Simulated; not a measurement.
Crystal: K2Se.

```
Se K
1.0
     0.00000    3.83800    3.83800
     3.83800    0.00000    3.83800
     3.83800    3.83800    0.00000
Se K
1 2
Direct
  0.00000 0.00000 0.00000
  0.75000 0.75000 0.75000
  0.25000 0.25000 0.25000
```

```yaml
Program: an electronic-structure code
Task: single point
Functional: PBE
Potentials_or_basis: built-in PAW
Cutoff: "420 eV (not typed: the program's choice for these potentials)"
k_mesh: 6 × 6 × 6
Occupations: fermi-dirac, width 0.05 eV
Spin: no spin polarisation
```

On this cell: pressure 0.5 GPa; largest force zero by symmetry; band gap on the k mesh 2.15 eV, indirect (least direct gap 2.29 eV).

The same run follows on a disturbed copy (atoms moved at random, drawn with an rms of 0.05 Å):

```
Se K
1.0
     0.00000    3.83800    3.83800
     3.83800    0.00000    3.83800
     3.83800    3.83800    0.00000
Se K
1 2
Direct
  0.00020 0.99387 0.00734
  0.75142 0.74938 0.75525
  0.24767 0.26115 0.24278
```

Q: What does the disturbed cell give?

A: The energy moves by +1.9 meV/atom; pressure 0.5 GPa; largest force 0.131 eV/Å; band gap on the k mesh 2.14 eV, indirect (least direct gap 2.27 eV).

Forces in eV/Å, atoms in the order of the input:
```
Se   0.036 -0.074  0.090
K   -0.015 -0.029 -0.011
K   -0.021  0.104 -0.078
```

Stress tensor (GPa, compression positive):
```
 0.49 -0.07  0.13
-0.07  0.49 -0.01
 0.13 -0.01  0.48
```

A k mesh can miss the band edges.

Timing: of two timed runs behind this (PBE single point; inputs of 3 atoms), the shorter took 1 s of wall time and the longer 9.8 s, on 2 threads of Arm Neoverse V2. Launch command: `dft run input.yaml --threads 2 --pin off --max-ram 5120MiB --backend cpu --events-out ev --progress --plain --runs-dir out`. The hosts were shared, so the times are rough. The program was a development build.
